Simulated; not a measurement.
Space group Pm-3m (No. 221). a = 4.264 Å, b = 4.264 Å, c = 4.264 Å, α = 90.00°, β = 90.00°, γ = 90.00°
```
atom site symmetry x y z
  Ba    1a m-3m  0.0000  0.0000  0.0000
  Cd    1b m-3m  0.5000  0.5000  0.5000
```

Equation of state of this BaCd structure (not necessarily the ground state), with shape and atoms relaxed at each volume where symmetry leaves them free. It has no gap at any of these volumes. Computed with DFT PBE, scalar-relativistic, plane waves, PAW.

Plane waves to 420 eV, a k mesh through Γ of 10×10×10 on the computed 2-atom cell and Gaussian smearing (0.10 eV); no spin polarisation.

```
V (Å³/atom) E − E(largest V) (meV/atom) P (GPa)
     34.123                        22.55     3.30
     35.286                         2.61     2.26
     36.450                       -10.47     1.39
     37.613                       -17.75     0.64
     38.776                       -20.06     0.00
     39.940                       -18.11    -0.55
     41.103                       -12.45    -1.02
     42.654                         0.00    -1.55
```

Question: Fit a third-order Birch–Murnaghan equation to E(V).

Answer: V0 = 38.79 Å³/atom, B0 = 20 GPa, B0' = 4.0.

Spin-orbit coupling is left out, which matters for the bands of heavy elements.

Wall time of the runs with 2 atoms in the input, where recorded: PBE single point (7 runs), 4.3 to 5.5 s each on one thread (processor not recorded); PBE cell relaxation, 11 s on 2 threads of Arm Neoverse V1. The times give a sense of scale, and aren't a controlled comparison. Some hosts were shared, and the program was a development build.
